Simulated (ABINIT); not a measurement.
# MnAu (Pm-3m) in ABINIT: equation of state

How stiff is MnAu in PBEsol, and what volume does it want? The cell is scaled to several volumes.

Everything below comes from runs of ABINIT 10.8.3 (patched build). Logs are shortened: lines on timing, memory, paths and dates and some standing lists are left out, and cuts for length are marked. The log counts tension as positive stress, the text compression.

**1. The crystal as given**

Symmetry: Pm-3m, No. 221, cubic system. The conventional cell has a = 3.208 Å, b = 3.208 Å, c = 3.208 Å, α = 90.00°, β = 90.00°, γ = 90.00°. Around Au (site symmetry m-3m) lie 8 Mn at 2.78 Å. Mn (site symmetry m-3m) has 8 Au at 2.78 Å as nearest neighbours.

The cell comes from a database or a generator and needn't be the stable form of this composition.

**2. Equation of state, PBEsol, collinear spin, ferromagnetic start**

File run.abi:

```
# Datasets: one volume each
ndtset 7
getwfk -1
scalecart1 3*0.9795861087
scalecart2 3*0.9864848297
scalecart3 3*0.9932883884
scalecart4 3*1.0000000000
scalecart5 3*1.0066227096
scalecart6 3*1.0131594038
scalecart7 3*1.0196128224

# Pseudopotentials
pp_dirpath "./"
pseudos "Au.GGA_PBE-JTH.xml, Mn.GGA_PBE-JTH.xml"

# Structure
acell 3.20775807 3.20775807 3.20775807 Angstrom
rprim
     1.0000000000     0.0000000000     0.0000000000
     0.0000000000     1.0000000000     0.0000000000
     0.0000000000     0.0000000000     1.0000000000
ntypat 2
znucl 79 25
natom 2
typat 1 2
xred
     0.0000000000     0.0000000000     0.0000000000
     0.5000000000     0.5000000000     0.5000000000

# Plane-wave basis
ecut 26.0
pawecutdg 48.0
pawxcdev 0

# k points
kptopt 1
ngkpt 8 8 8
nshiftk 1
shiftk 0.0 0.0 0.0

# Exchange and correlation
ixc -116133

# Bands and occupations
nband 18
occopt 3
tsmear 0.05 eV

# Spin
nsppol 2
spinat
     0.0000000000     0.0000000000     0.0000000000
     0.0000000000     0.0000000000     4.0000000000

# SCF cycle
nstep 100
tolvrs 1.0e-9

# Output
iomode 3
prtwf 1
prtden 0
prteig 0
prtebands 0
enunit 1
```

Potentials or basis: JTH PAW PBE v2.0.

On the command line:

```sh
> abinit run.abi > log 2>&1
```

run.abo:

```text
.Version 10.8.3 of ABINIT
 DATASET    1 : space group Pm -3 m (#221); Bravais cP (primitive cubic)
================================================================================
 Values of the parameters that define the memory need for DATASET  1.
     intxc =       0    ionmov =       0      iscf =      17    lmnmax =      18
     lnmax =       6     mgfft =      30  mpssoang =       3    mqgrid =    3001
     natom =       2  nloc_mem =       2    nspden =       2   nspinor =       1
    nsppol =       2      nsym =      48    n1xccc =       1    ntypat =       2
    occopt =       3   xclevel =       2
       mpw =        1352          nfft =       27000          nkpt =          35
 PAW method is used; the additional fine FFT grid is defined by:
   mgfftf=        40    nfftf =     64000
================================================================================
================================================================================
[... 71 lines left out ...]
 DATASET    7 : space group Pm -3 m (#221); Bravais cP (primitive cubic)
================================================================================
 Values of the parameters that define the memory need for DATASET  7.
     intxc =       0    ionmov =       0      iscf =      17    lmnmax =      18
     lnmax =       6     mgfft =      30  mpssoang =       3    mqgrid =    3001
     natom =       2  nloc_mem =       2    nspden =       2   nspinor =       1
    nsppol =       2      nsym =      48    n1xccc =       1    ntypat =       2
    occopt =       3   xclevel =       2
       mpw =        1514          nfft =       27000          nkpt =          35
 PAW method is used; the additional fine FFT grid is defined by:
   mgfftf=        40    nfftf =     64000
================================================================================
================================================================================

--------------------------------------------------------------------------------
------------- Echo of variables that govern the present computation ------------
--------------------------------------------------------------------------------
 -outvars: echo values of preprocessed input variables --------
            acell      6.0617842305E+00  6.0617842305E+00  6.0617842305E+00 Bohr
              amu      1.96966540E+02  5.49380500E+01
             ecut      2.60000000E+01 Hartree
           enunit           1
           getwfk          -1
              ixc     -116133
           jdtset        1    2    3    4    5    6    7
         kptrlatt        8    0    0      0    8    0      0    0    8
          kptrlen1     4.75043170E+01
          kptrlen2     4.78388655E+01
          kptrlen3     4.81687991E+01
          kptrlen4     4.84942738E+01
          kptrlen5     4.88154373E+01
          kptrlen6     4.91324296E+01
          kptrlen7     4.94453834E+01
            natom           2
            nband          18
           ndtset           7
            ngfft          30      30      30
          ngfftdg          40      40      40
             nkpt          35
           nspden           2
           nsppol           2
            nstep         100
             nsym          48
           ntypat           2
           occopt           3
        pawecutdg      4.80000000E+01 Hartree
         pawxcdev           0
           prtden           0
        prtebands           0
           prteig           0
            rprim1     9.7958610870E-01  0.0000000000E+00  0.0000000000E+00
                       0.0000000000E+00  9.7958610870E-01  0.0000000000E+00
                       0.0000000000E+00  0.0000000000E+00  9.7958610870E-01
            rprim2     9.8648482970E-01  0.0000000000E+00  0.0000000000E+00
                       0.0000000000E+00  9.8648482970E-01  0.0000000000E+00
                       0.0000000000E+00  0.0000000000E+00  9.8648482970E-01
            rprim3     9.9328838840E-01  0.0000000000E+00  0.0000000000E+00
                       0.0000000000E+00  9.9328838840E-01  0.0000000000E+00
                       0.0000000000E+00  0.0000000000E+00  9.9328838840E-01
            rprim4     1.0000000000E+00  0.0000000000E+00  0.0000000000E+00
                       0.0000000000E+00  1.0000000000E+00  0.0000000000E+00
                       0.0000000000E+00  0.0000000000E+00  1.0000000000E+00
            rprim5     1.0066227096E+00  0.0000000000E+00  0.0000000000E+00
                       0.0000000000E+00  1.0066227096E+00  0.0000000000E+00
                       0.0000000000E+00  0.0000000000E+00  1.0066227096E+00
            rprim6     1.0131594038E+00  0.0000000000E+00  0.0000000000E+00
                       0.0000000000E+00  1.0131594038E+00  0.0000000000E+00
                       0.0000000000E+00  0.0000000000E+00  1.0131594038E+00
            rprim7     1.0196128224E+00  0.0000000000E+00  0.0000000000E+00
                       0.0000000000E+00  1.0196128224E+00  0.0000000000E+00
                       0.0000000000E+00  0.0000000000E+00  1.0196128224E+00
          spgroup         221
           spinat      0.0000000000E+00  0.0000000000E+00  0.0000000000E+00
                       0.0000000000E+00  0.0000000000E+00  4.0000000000E+00
           tolvrs      1.00000000E-09
           tsmear      1.83746611E-03 Hartree
            typat      1  2
           useylm           1
           xangst1     0.0000000000E+00  0.0000000000E+00  0.0000000000E+00
                       1.5711376227E+00  1.5711376227E+00  1.5711376227E+00
           xangst2     0.0000000000E+00  0.0000000000E+00  0.0000000000E+00
                       1.5822023367E+00  1.5822023367E+00  1.5822023367E+00
           xangst3     0.0000000000E+00  0.0000000000E+00  0.0000000000E+00
                       1.5931144219E+00  1.5931144219E+00  1.5931144219E+00
           xangst4     0.0000000000E+00  0.0000000000E+00  0.0000000000E+00
                       1.6038790350E+00  1.6038790350E+00  1.6038790350E+00
           xangst5     0.0000000000E+00  0.0000000000E+00  0.0000000000E+00
                       1.6145010601E+00  1.6145010601E+00  1.6145010601E+00
           xangst6     0.0000000000E+00  0.0000000000E+00  0.0000000000E+00
                       1.6249851269E+00  1.6249851269E+00  1.6249851269E+00
           xangst7     0.0000000000E+00  0.0000000000E+00  0.0000000000E+00
                       1.6353356297E+00  1.6353356297E+00  1.6353356297E+00
            xcart1     0.0000000000E+00  0.0000000000E+00  0.0000000000E+00
                       2.9690198131E+00  2.9690198131E+00  2.9690198131E+00
            xcart2     0.0000000000E+00  0.0000000000E+00  0.0000000000E+00
                       2.9899290921E+00  2.9899290921E+00  2.9899290921E+00
            xcart3     0.0000000000E+00  0.0000000000E+00  0.0000000000E+00
                       3.0105499446E+00  3.0105499446E+00  3.0105499446E+00
            xcart4     0.0000000000E+00  0.0000000000E+00  0.0000000000E+00
                       3.0308921152E+00  3.0308921152E+00  3.0308921152E+00
            xcart5     0.0000000000E+00  0.0000000000E+00  0.0000000000E+00
                       3.0509648335E+00  3.0509648335E+00  3.0509648335E+00
            xcart6     0.0000000000E+00  0.0000000000E+00  0.0000000000E+00
                       3.0707768485E+00  3.0707768485E+00  3.0707768485E+00
            xcart7     0.0000000000E+00  0.0000000000E+00  0.0000000000E+00
                       3.0903364640E+00  3.0903364640E+00  3.0903364640E+00
             xred      0.0000000000E+00  0.0000000000E+00  0.0000000000E+00
                       5.0000000000E-01  5.0000000000E-01  5.0000000000E-01
            znucl       79.00000   25.00000

================================================================================

 chkinp: Checking input parameters for consistency, jdtset=   1.

 chkinp: Checking input parameters for consistency, jdtset=   2.
[... 31 lines left out ...]
 getcut: wavevector=  0.0000  0.0000  0.0000  ngfft=  30  30  30
         ecut(hartree)=     26.000   => boxcut(ratio)=   2.20103

 getcut : COMMENT -
  Note that boxcut > 2.2 ; recall that boxcut=Gcut(box)/Gcut(sphere) = 2
  is sufficient for exact treatment of convolution.
  Such a large boxcut is a waste : you could raise ecut
  e.g. ecut=   31.489523 Hartrees makes boxcut=2

 Fine grid specifications (used for densities):

 getcut: wavevector=  0.0000  0.0000  0.0000  ngfft=  40  40  40
         ecut(hartree)=     48.000   => boxcut(ratio)=   2.15989

--- Pseudopotential description ------------------------------------------------
- pspini: atom type   1  psp file is ./Au.GGA_PBE-JTH.xml
 Pseudopotential format is: paw10
 basis_size (lnmax)=  6 (lmn_size= 18), orbitals=   0   0   1   1   2   2
 Spheres core radius: rc_sph= 2.50869560
 Shapefunction is SIN type: shapef(r)=[sin(pi*r/rshp)/(pi*r/rshp)]**2
 Radius for shape functions =  2.26305713
 Compensation charge density is not taken into account in XC energy/potential

- pspini: atom type   2  psp file is ./Mn.GGA_PBE-JTH.xml
 Pseudopotential format is: paw10
 basis_size (lnmax)=  6 (lmn_size= 18), orbitals=   0   0   1   1   2   2
 Spheres core radius: rc_sph= 2.11191681
 Shapefunction is SIN type: shapef(r)=[sin(pi*r/rshp)/(pi*r/rshp)]**2
 Radius for shape functions =  1.80270168
 Compensation charge density is not taken into account in XC energy/potential

   1.69109997E+03                                ecore*ucvol(ha*bohr**3)
--------------------------------------------------------------------------------

================================================================================

--- !BeginCycle
iteration_state: {dtset: 1, }
solver: {iscf: 17, nstep: 100, nline: 4, wfoptalg: 10, }
tolerances: {tolvrs: 1.00E-09, }
...
[... 1360 lines left out ...]
-Cartesian components of stress tensor (GPa)         [Pressure= -1.0606E+01 GPa]
- sigma(1 1)=  1.06060266E+01  sigma(3 2)=  0.00000000E+00
- sigma(2 2)=  1.06060266E+01  sigma(3 1)=  0.00000000E+00
- sigma(3 3)=  1.06060266E+01  sigma(2 1)=  0.00000000E+00

== END DATASET(S) ==============================================================
================================================================================

 -outvars: echo values of variables after computation  --------
            acell      6.0617842305E+00  6.0617842305E+00  6.0617842305E+00 Bohr
           etotal1    -1.3894036567E+02
           etotal2    -1.3894039659E+02
           etotal3    -1.3894003250E+02
           etotal4    -1.3893933358E+02
           etotal5    -1.3893834306E+02
           etotal6    -1.3893709189E+02
           etotal7    -1.3893560324E+02
            fcart1    -0.0000000000E+00 -0.0000000000E+00 -0.0000000000E+00
                      -0.0000000000E+00 -0.0000000000E+00 -0.0000000000E+00
            fcart2    -0.0000000000E+00 -0.0000000000E+00 -0.0000000000E+00
                      -0.0000000000E+00 -0.0000000000E+00 -0.0000000000E+00
            fcart3    -0.0000000000E+00 -0.0000000000E+00 -0.0000000000E+00
                      -0.0000000000E+00 -0.0000000000E+00 -0.0000000000E+00
            fcart4    -0.0000000000E+00 -0.0000000000E+00 -0.0000000000E+00
                      -0.0000000000E+00 -0.0000000000E+00 -0.0000000000E+00
            fcart5    -0.0000000000E+00 -0.0000000000E+00 -0.0000000000E+00
                      -0.0000000000E+00 -0.0000000000E+00 -0.0000000000E+00
[... 38 lines left out ...]
                       0.0000000000E+00  0.0000000000E+00  0.0000000000E+00
           xangst1     0.0000000000E+00  0.0000000000E+00  0.0000000000E+00
                       1.5711376227E+00  1.5711376227E+00  1.5711376227E+00
           xangst2     0.0000000000E+00  0.0000000000E+00  0.0000000000E+00
                       1.5822023367E+00  1.5822023367E+00  1.5822023367E+00
           xangst3     0.0000000000E+00  0.0000000000E+00  0.0000000000E+00
                       1.5931144219E+00  1.5931144219E+00  1.5931144219E+00
           xangst4     0.0000000000E+00  0.0000000000E+00  0.0000000000E+00
                       1.6038790350E+00  1.6038790350E+00  1.6038790350E+00
           xangst5     0.0000000000E+00  0.0000000000E+00  0.0000000000E+00
                       1.6145010601E+00  1.6145010601E+00  1.6145010601E+00
           xangst6     0.0000000000E+00  0.0000000000E+00  0.0000000000E+00
                       1.6249851269E+00  1.6249851269E+00  1.6249851269E+00
           xangst7     0.0000000000E+00  0.0000000000E+00  0.0000000000E+00
                       1.6353356297E+00  1.6353356297E+00  1.6353356297E+00
             xred      0.0000000000E+00  0.0000000000E+00  0.0000000000E+00
                       5.0000000000E-01  5.0000000000E-01  5.0000000000E-01
 Calculation completed.
```

It took 11 min on 1 thread of Arm Neoverse V2, shared host; peak memory 0.21 GiB.

Results:

```
Equilibrium volume                      : 15.70 Å³/atom
Bulk modulus                            : 128 GPa
Pressure derivative of the bulk modulus : 5.1 (rough: it moves with the points fitted)
```

Energy against volume, from the lowest point:
| volume (Å³/atom) | energy (meV/atom) |
| --- | --- |
| 15.513 | 0.42 |
| 15.843 | 0.00 |
| 16.173 | 4.95 |
| 16.503 | 14.46 |
| 16.834 | 27.94 |
| 17.164 | 44.96 |
| 17.494 | 65.22 |

Caveat: pressures at fixed basis lie under the slope of the energies; the PAW data sets were made with another functional, which shifts forces and pressure a little. Spin-orbit coupling is left out, which matters for the levels of Au.
